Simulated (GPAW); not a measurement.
# CdTe (F-43m) in GPAW: a series of runs

One crystal, CdTe, is run at these levels: PBE, PBEsol; tasks: single point, relaxation of cell and atoms.

Everything below comes from runs of GPAW 26.7.0. Logs are shortened: lines on timing, memory, paths and dates and some standing lists are left out, and cuts for length are marked. The log counts tension as positive stress, the text compression.

**The experiment to reproduce.**

A printed reference work, data compilation reports, for a bulk crystal of CdTe at 0 K: band gap 1.607 eV.

The runs below are set against these values where they give the same quantity.

## Step 1: The structure

The structure is cubic, space group F-43m (No. 216). Conventional cell: a = 6.410 Å, b = 6.410 Å, c = 6.410 Å, α = 90.00°, β = 90.00°, γ = 90.00°. Around Te (site symmetry -43m) lie 4 Cd at 2.78 Å. Around Cd (site symmetry -43m) lie 4 Te at 2.78 Å.

## Step 2: Single point, PBE

The input, run.py:

```python
from ase import Atoms
from ase.dft.bandgap import bandgap
from ase.io import write
from ase.units import GPa
from gpaw import GPAW, PW

atoms = Atoms(['Te', 'Cd'],
              cell=[[0.0, 3.205, 3.205],
                    [3.205, 0.0, 3.205],
                    [3.205, 3.205, 0.0]],
              scaled_positions=[[0.75, 0.75, 0.75],
                                [0.0, 0.0, 0.0]],
              pbc=True)

calc = GPAW(mode=PW(450),
            xc='PBE',
            kpts={'size': (6, 6, 6), 'gamma': True},
            occupations={'name': 'fermi-dirac', 'width': 0.05},
            nbands=18,
            maxiter=120,
            txt='gpaw.txt')
atoms.calc = calc
energy = atoms.get_potential_energy()
forces = atoms.get_forces()
stress = atoms.get_stress()
calc.write('gs.gpw')
write('result.traj', atoms)
print(f'Energy: {energy:.6f} eV')
print('Forces (eV/A):')
print(forces.round(4))
print('Stress (GPa):', (stress / GPa).round(3))
print('Fermi level:', round(calc.get_fermi_level(), 4), 'eV')
print(f'Gap: {bandgap(calc)[0]:.4f} eV, direct: {bandgap(calc, direct=True)[0]:.4f} eV')
```

Potentials or basis: GPAW PAW data sets (gpaw-data 1.2.1), pw.

Command:

```sh
OMP_NUM_THREADS=1 python run.py
```

gpaw.txt:

```text
__  _  _
 | _ |_)|_||  |
 |__||  | ||/\| - 26.7.0

Input parameters:
  mode=PW(ecut=450.00000000000006),
  kpts=MonkhorstPack(size=(6, 6, 6), gamma=True),
  maxiter=120,
  nbands=18,
  occupations=Occupations(name='fermi-dirac', width=0.05),
  xc=XC(name='PBE')

Diagonalizing LCAO Hamiltonian
Converting LCAO to pw mode

                      Te

       Cd

Atoms  # Å, Bohr magnetons
|   | symbol |        x |        y |        z |    initial magnetic moments |
|---|--------|----------|----------|----------|-----------------------------|
| 0 |     Te | 4.807500 | 4.807500 | 4.807500 | ( 0.0000,  0.0000,  0.0000) |
| 1 |     Cd | 0.000000 | 0.000000 | 0.000000 | ( 0.0000,  0.0000,  0.0000) |

Unit cell  # Å
| periodic |        x |        y |        z |  lengths |    angles |
|----------|----------|----------|----------|----------|-----------|
|      yes | 0.000000 | 3.205000 | 3.205000 | 4.532554 | 60.000000 |
|      yes | 3.205000 | 0.000000 | 3.205000 | 4.532554 | 60.000000 |
|      yes | 3.205000 | 3.205000 | 0.000000 | 4.532554 | 60.000000 |

Number of symmetries: 24
Symmetry operations  # r_c * U_cc + t_c -> r_c
|    | kind |            matrix            |
|----|------|------------------------------|
|  0 |  E   |  1, 0, 0,  0, 1, 0,  0, 0, 1 |
|  1 |  σ   |  1, 0, 0,  0, 0, 1,  0, 1, 0 |
|  2 |  σ   |  1, 0,-1,  0, 1,-1,  0, 0,-1 |
|  3 |  C3  |  1, 0,-1,  0, 0,-1,  0, 1,-1 |
|  4 |  C3  |  1,-1, 0,  0,-1, 1,  0,-1, 0 |
|  5 |  σ   |  1,-1, 0,  0,-1, 0,  0,-1, 1 |
|  6 |  σ   |  0, 1, 0,  1, 0, 0,  0, 0, 1 |
|  7 |  C3  |  0, 1, 0,  0, 0, 1,  1, 0, 0 |
|  8 |  C2  |  0, 1,-1,  1, 0,-1,  0, 0,-1 |
|  9 |  S4  |  0, 1,-1,  0, 0,-1,  1, 0,-1 |
| 10 |  C3  |  0, 0, 1,  1, 0, 0,  0, 1, 0 |
| 11 |  σ   |  0, 0, 1,  0, 1, 0,  1, 0, 0 |
| 12 |  S4  |  0, 0,-1,  1, 0,-1,  0, 1,-1 |
| 13 |  C3  |  0, 0,-1,  0, 1,-1,  1, 0,-1 |
| 14 |  S4  |  0,-1, 1,  1,-1, 0,  0,-1, 0 |
| 15 |  C2  |  0,-1, 1,  0,-1, 0,  1,-1, 0 |
| 16 |  C3  |  0,-1, 0,  1,-1, 0,  0,-1, 1 |
| 17 |  S4  |  0,-1, 0,  0,-1, 1,  1,-1, 0 |
| 18 |  S4  | -1, 1, 0, -1, 0, 1, -1, 0, 0 |
| 19 |  C3  | -1, 1, 0, -1, 0, 0, -1, 0, 1 |
| 20 |  C3  | -1, 0, 1, -1, 1, 0, -1, 0, 0 |
| 21 |  S4  | -1, 0, 1, -1, 0, 0, -1, 1, 0 |
| 22 |  σ   | -1, 0, 0, -1, 1, 0, -1, 0, 1 |
| 23 |  C2  | -1, 0, 0, -1, 0, 1, -1, 1, 0 |

BZ-sampling:
  Number of BZ points: 216
  Number of IBZ points: 16

  Monkhorst-Pack size: [6, 6, 6]
  Monkhorst-Pack shift: [0.08333333333333333, 0.08333333333333333, 0.08333333333333333]

K-points  # in reciprocal-cell coordinates
|     |                                coordinates |     weight |
|-----|--------------------------------------------|------------|
|   0 | (  0.00000000,   0.00000000,   0.00000000) | 0.00462963 |
|   1 | (  0.16666667,   0.16666667,   0.00000000) | 0.02777778 |
|   2 | (  0.16666667,   0.16666667,   0.16666667) | 0.03703704 |
|   3 | (  0.33333333,   0.16666667,   0.16666667) | 0.05555556 |
|   4 | (  0.33333333,   0.33333333,  -0.33333333) | 0.05555556 |
|   5 | (  0.33333333,   0.33333333,   0.00000000) | 0.02777778 |
|   6 | (  0.33333333,   0.33333333,   0.16666667) | 0.11111111 |
|   7 | (  0.33333333,   0.33333333,   0.33333333) | 0.03703704 |
|   8 | (  0.50000000,   0.33333333,  -0.33333333) | 0.11111111 |
|   9 | (  0.50000000,   0.33333333,  -0.16666667) | 0.05555556 |
| ... |                                            |            |
|  15 | (  0.50000000,   0.50000000,   0.50000000) | 0.01851852 |

Plane wave coefficients: 1458
Cutoff: 450.00000000000006 eV

Spin-components: 1 (collinear spins)
Bands:           18
Projectors:      11
Spin-degeneracy: 2
Datatype:        complex128

Parallelization:
  kpt:    1
  domain: 1
  band:   1

Density:
  Valence electrons: 18.0
  Components: 1
  Grid points: [24 24 24]
  Charge: 0.0  # |e|

Potential:
  Grid points: [24 24 24]

species:
  Te:
    name:    Tellurium
    Z:       52.0
    valence: 6
    core:    46
    charge:  0.0  # [|e|]
    compensation charges:
      type: gauss
      rc: 0.36  # [Å]
      lmax: 2
    cutoffs:
      filter: 2.09  # [Å]
      core: 3.17  # [Å]
    projectors
    | kind |    occ | energy [eV] | rcut [Å] |
    |------|--------|-------------|----------|
    |   5s |  2.000 |     -15.089 |    1.180 |
    |   5p |  4.000 |      -5.955 |    1.196 |
    |    s |        |      12.123 |    1.180 |
    |    p |        |      21.256 |    1.196 |
    |    d |        |       0.000 |    1.238 |

    Using partial waves for Te as LCAO basis

  Cd:
    name:    Cadmium
    Z:       48.0
    valence: 12
    core:    36
    charge:  0.0  # [|e|]
    compensation charges:
      type: gauss
      rc: 0.38  # [Å]
      lmax: 2
    cutoffs:
      filter: 2.12  # [Å]
      core: 2.62  # [Å]
    projectors
    | kind |    occ | energy [eV] | rcut [Å] |
    |------|--------|-------------|----------|
    |   5s |  2.000 |      -5.655 |    1.191 |
    |   5p |  0.000 |      -1.186 |    1.228 |
    |   4d | 10.000 |     -11.739 |    1.164 |
    |    s |        |      21.556 |    1.191 |
    |    p |        |      26.026 |    1.228 |
    |    d |        |      15.473 |    1.164 |

    Using partial waves for Cd as LCAO basis

Reference energy: -336963.801770  # eV

eigensolver:
  PPCG
  Converge bands: occupied
  niter=2

density mixing:
  MSR1-Mixer
  Pratt-step length: 0.05
  Maximum mixing coefficient: 0.75
  Old densities: 10
  SVD Regularization: 0.005
  Good broyden scale: 1.0
  Trust region scale: 1.0
  Backstep threshold: 4.0
  History deletion threshold: 6.0
  Fourier metric: weight=20.0, sigma=0.015

occupation numbers:
  Fermi-Dirac:
    width: 0.0500  # eV

poisson solver:
  ecut: 3600.0000000000005  # eV

xc functional:
  name: PBE with 2 nearest neighbor stencil

convergence criteria:
- Maximum [total energy] change in last 3 cyles: 0.0005 eV / valence electron
- Maximum integral of absolute [dens]ity change: 0.0001 electrons / valence electron
- Maximum integral of absolute [eigenst]ate change: 4e-08 eV^2 / valence electron
maximum number of iterations: 120

SCF iterations
|iter     | |      energy | eigst |  dens |
|---------|-|-------------|-------|-------|
|iter:   1| |   -5.186472 | -0.44 |       |
|iter:   2| |   -5.142220 | -2.39 | -1.25 |
|iter:   3| |   -4.971438 | -1.78 | -1.30 |
|iter:   4| |   -4.970334 | -3.36 | -1.79 |
|iter:   5| |   -4.969964c| -3.85 | -2.24 |
|iter:   6| |   -4.970002c| -5.50 | -2.95 |
|iter:   7| |   -4.970006c| -6.70 | -3.56 |
|iter:   8| |   -4.970006c| -7.90c| -4.47c|

Converged in 8 steps
Energy contributions relative to reference atoms: (reference = -336963.801770)

Energy contributions:
  Kinetic:          22.406933
  Coulomb:         -20.253665
  Zero:              0.295174
  External:          0.000000
  Xc:               -7.418447
  Entropy:          -0.000003
  Spinorbit:         0.000000
  ----------------------------
  Free energy:      -4.970007
  Extrapolated:     -4.970006

dipole moment: (-16.506145, -16.506145, -16.506145)  # |e|*Ang

Fermi level: 4.554
Eigenvalues  # (at kpt = [0.000, 0.000, 0.000])
| band index |      eig [eV] | occ [0-2] |
|------------|---------------|-----------|
|          0 |        -7.266 |     2.000 |
|          1 |        -4.270 |     2.000 |
|          2 |        -4.270 |     2.000 |
|          3 |        -4.270 |     2.000 |
|          4 |        -3.982 |     2.000 |
|          5 |        -3.982 |     2.000 |
[... 10 lines left out ...]
|         16 |        14.189 |     0.000 |
|         17 |        14.189 |     0.000 |

Gap: 0.868 eV
Transition (v -> c):
  (s=0, k=0, n=8, [0.00, 0.00, 0.00]) -> (s=0, k=0, n=9, [0.00, 0.00, 0.00])
No difference between direct/indirect transitions

Forces  # eV/Ang
|        x |       y |       z |
|----------|---------|---------|
| -0.00000 | 0.00000 | 0.00000 |  # Te   0
| -0.00000 | 0.00000 | 0.00000 |  # Cd   1

Stress tensor  # eV/Ang^3
|         x |         y |         z |
|-----------|-----------|-----------|
| -0.019871 | -0.000000 | -0.000000 |
| -0.000000 | -0.019871 |  0.000000 |
| -0.000000 |  0.000000 | -0.019871 |

# Writing to gs.gpw (mode='')
```

It took 9.6 s on 1 thread of AMD EPYC 7R43 (Zen 3), shared host; peak memory 0.15 GiB.

What came out:

* Free energy: -4.9700 eV
* Pressure: 3.2 GPa
* Band gap on the k mesh: 0.87 eV, direct

Levels at points of the mesh, in eV from the valence-band top:
| k point | band 5 | band 6 | band 7 | band 8 | band 9 | band 10 | band 11 | band 12 | band 13 | band 14 |
| --- | --- | --- | --- | --- | --- | --- | --- | --- | --- | --- |
| (0.00, 0.00, 0.00) | -8.07 | -8.07 | 0.00 | 0.00 | 0.00 | 0.87 | 4.57 | 4.57 | 4.57 | 7.51 |
| (0.50, 0.50, 0.00) | -8.04 | -7.54 | -4.47 | -1.99 | -1.99 | 2.54 | 2.67 | 9.00 | 9.30 | 9.30 |
| (0.50, 0.50, 0.50) | -8.06 | -7.69 | -4.62 | -0.83 | -0.83 | 1.85 | 5.18 | 5.18 | 7.09 | 8.77 |

Caveat: the cutoff is short for stress and forces, so pressures can be off by a GPa or more; spin-orbit coupling is left out, which moves the levels of the heavy elements.

## Step 3: Single point, PBE

Edit run.py of step 2 so:

```diff
@@ -14,3 +14,3 @@
 
-calc = GPAW(mode=PW(450),
+calc = GPAW(mode=PW(500),
             xc='PBE',
```

Potentials or basis: GPAW PAW data sets (gpaw-data 1.2.1), pw.

Command:

```sh
OMP_NUM_THREADS=1 python run.py
```

gpaw.txt:

```text
__  _  _
 | _ |_)|_||  |
 |__||  | ||/\| - 26.7.0

Input parameters:
  mode=PW(ecut=500.0),
  kpts=MonkhorstPack(size=(6, 6, 6), gamma=True),
  maxiter=120,
  nbands=18,
  occupations=Occupations(name='fermi-dirac', width=0.05),
  xc=XC(name='PBE')

Diagonalizing LCAO Hamiltonian
Converting LCAO to pw mode

                      Te

       Cd

Atoms  # Å, Bohr magnetons
|   | symbol |        x |        y |        z |    initial magnetic moments |
|---|--------|----------|----------|----------|-----------------------------|
| 0 |     Te | 4.807500 | 4.807500 | 4.807500 | ( 0.0000,  0.0000,  0.0000) |
| 1 |     Cd | 0.000000 | 0.000000 | 0.000000 | ( 0.0000,  0.0000,  0.0000) |

Unit cell  # Å
| periodic |        x |        y |        z |  lengths |    angles |
|----------|----------|----------|----------|----------|-----------|
|      yes | 0.000000 | 3.205000 | 3.205000 | 4.532554 | 60.000000 |
|      yes | 3.205000 | 0.000000 | 3.205000 | 4.532554 | 60.000000 |
|      yes | 3.205000 | 3.205000 | 0.000000 | 4.532554 | 60.000000 |

Number of symmetries: 24
Symmetry operations  # r_c * U_cc + t_c -> r_c
|    | kind |            matrix            |
|----|------|------------------------------|
|  0 |  E   |  1, 0, 0,  0, 1, 0,  0, 0, 1 |
|  1 |  σ   |  1, 0, 0,  0, 0, 1,  0, 1, 0 |
|  2 |  σ   |  1, 0,-1,  0, 1,-1,  0, 0,-1 |
|  3 |  C3  |  1, 0,-1,  0, 0,-1,  0, 1,-1 |
|  4 |  C3  |  1,-1, 0,  0,-1, 1,  0,-1, 0 |
|  5 |  σ   |  1,-1, 0,  0,-1, 0,  0,-1, 1 |
|  6 |  σ   |  0, 1, 0,  1, 0, 0,  0, 0, 1 |
[... 136 lines left out ...]

poisson solver:
  ecut: 4000.0  # eV

xc functional:
  name: PBE with 2 nearest neighbor stencil

convergence criteria:
- Maximum [total energy] change in last 3 cyles: 0.0005 eV / valence electron
- Maximum integral of absolute [dens]ity change: 0.0001 electrons / valence electron
- Maximum integral of absolute [eigenst]ate change: 4e-08 eV^2 / valence electron
maximum number of iterations: 120

SCF iterations
|iter     | |      energy | eigst |  dens |
|---------|-|-------------|-------|-------|
|iter:   1| |   -5.212736 | -0.41 |       |
|iter:   2| |   -5.168684 | -2.37 | -1.25 |
|iter:   3| |   -4.999262 | -1.76 | -1.30 |
|iter:   4| |   -4.998378 | -3.33 | -1.79 |
|iter:   5| |   -4.998042c| -3.82 | -2.23 |
|iter:   6| |   -4.998080c| -5.50 | -2.95 |
|iter:   7| |   -4.998084c| -6.70 | -3.56 |
|iter:   8| |   -4.998084c| -7.90c| -4.47c|

Converged in 8 steps
Energy contributions relative to reference atoms: (reference = -336963.801770)

Energy contributions:
  Kinetic:          22.272144
  Coulomb:         -20.116971
  Zero:              0.267889
  External:          0.000000
  Xc:               -7.421144
  Entropy:          -0.000003
  Spinorbit:         0.000000
  ----------------------------
  Free energy:      -4.998085
  Extrapolated:     -4.998084

dipole moment: (-16.505861, -16.505861, -16.505861)  # |e|*Ang

Fermi level: 4.553
Eigenvalues  # (at kpt = [0.000, 0.000, 0.000])
| band index |      eig [eV] | occ [0-2] |
|------------|---------------|-----------|
|          0 |        -7.266 |     2.000 |
|          1 |        -4.271 |     2.000 |
|          2 |        -4.271 |     2.000 |
|          3 |        -4.271 |     2.000 |
|          4 |        -3.984 |     2.000 |
|          5 |        -3.984 |     2.000 |
[... 10 lines left out ...]
|         16 |        14.189 |     0.000 |
|         17 |        14.189 |     0.000 |

Gap: 0.870 eV
Transition (v -> c):
  (s=0, k=0, n=8, [0.00, 0.00, 0.00]) -> (s=0, k=0, n=9, [0.00, 0.00, 0.00])
No difference between direct/indirect transitions

Forces  # eV/Ang
|       x |        y |        z |
|---------|----------|----------|
| 0.00000 | -0.00000 | -0.00000 |  # Te   0
| 0.00000 | -0.00000 |  0.00000 |  # Cd   1

Stress tensor  # eV/Ang^3
|         x |         y |         z |
|-----------|-----------|-----------|
| -0.022564 | -0.000000 |  0.000000 |
| -0.000000 | -0.022564 |  0.000000 |
|  0.000000 |  0.000000 | -0.022564 |

# Writing to gs.gpw (mode='')
```

It took 15 s on 1 thread of Arm Neoverse N1, shared host; peak memory 0.15 GiB.

Results:

- Free energy: -4.9981 eV
- Pressure: 3.6 GPa
- Band gap on the k mesh: 0.87 eV, direct

Caveat: the cutoff is short for stress and forces, so pressures can be off by a GPa or more; spin-orbit coupling is left out, which moves the levels of the heavy elements.

## Step 4: Relaxation of cell and atoms, PBEsol

The input, run.py:

```python
from ase import Atoms
from ase.filters import FrechetCellFilter
from ase.io import write
from ase.optimize import BFGS
from gpaw import GPAW, PW, setup_paths

setup_paths.insert(0, '.')

atoms = Atoms(['Te', 'Cd'],
              cell=[[0.0, 3.205, 3.205],
                    [3.205, 0.0, 3.205],
                    [3.205, 3.205, 0.0]],
              scaled_positions=[[0.75, 0.75, 0.75],
                                [0.0, 0.0, 0.0]],
              pbc=True)

calc = GPAW(mode=PW(600),
            xc='PBEsol',
            kpts={'size': (7, 7, 7), 'gamma': True},
            occupations={'name': 'fermi-dirac', 'width': 0.05},
            nbands=18,
            convergence={'density': 1e-05, 'forces': 0.0001},
            maxiter=150,
            txt='gpaw.txt')
atoms.calc = calc
opt = BFGS(FrechetCellFilter(atoms), trajectory='relax.traj', logfile='-')
done = opt.run(fmax=0.02, steps=60)
calc.write('gs.gpw')
write('result.traj', atoms)
print('Converged:', done)
print('Cell:', atoms.cell.cellpar().round(4))
print('Volume:', round(atoms.get_volume(), 4))
print(atoms.get_scaled_positions().round(5))
```

Potentials or basis: PAW data sets generated in the run's folder for this functional, pw.

Command:

```sh
gpaw-setup -f PBEsol Cd Te
OMP_NUM_THREADS=1 python run.py
```

Run time: 42 s. Hardware: 1 thread of Arm Neoverse V2, shared host; peak memory 0.2 GiB.

It converged, with:

```yaml
Free_energy: -5.7636 eV
Relaxed_volume: 33.83 Å³/atom
Relaxed_cell: a = 4.574 Å, b = 4.574 Å, c = 4.574 Å, α = 60.00°, β = 60.00°, γ = 60.00°
Space_group_after_relaxing_to_0.05_Å: F-43m (No. 216)
Energy_gained_by_relaxing: 3.6 meV/atom
Ionic_steps: 3
Pressure_after_relaxing: 0.0 GPa
Band_gap_on_the_k_mesh: 0.68 eV, direct
```

Step by step:
| step | energy change (eV) | largest force (eV/Å) | pressure (GPa) | volume (Å³) |
| --- | --- | --- | --- | --- |
| 1 | 0.0000 | 0.0000 | 1.26 | 65.84 |
| 2 | -0.0026 | 0.0000 | 1.00 | 66.21 |
| 3 | -0.0073 | 0.0000 | 0.04 | 67.66 |

Final structure:
```
CELL_PARAMETERS angstrom
0.00000 3.23413 3.23413
3.23413 0.00000 3.23413
3.23413 3.23413 0.00000
ATOMIC_POSITIONS crystal
Te 0.75000 0.75000 0.75000
Cd 0.00000 0.00000 0.00000
```

Levels at points of the mesh, in eV from the valence-band top:
| k point | band 5 | band 6 | band 7 | band 8 | band 9 | band 10 | band 11 | band 12 | band 13 | band 14 |
| --- | --- | --- | --- | --- | --- | --- | --- | --- | --- | --- |
| (0.00, 0.00, 0.00) | -7.96 | -7.96 | 0.00 | 0.00 | 0.00 | 0.68 | 4.54 | 4.54 | 4.54 | 7.31 |

Caveat: the real-space grid changes only in steps as the cell moves; spin-orbit coupling is left out, which moves the levels of the heavy elements.

(Continued in part 2 of 2.)
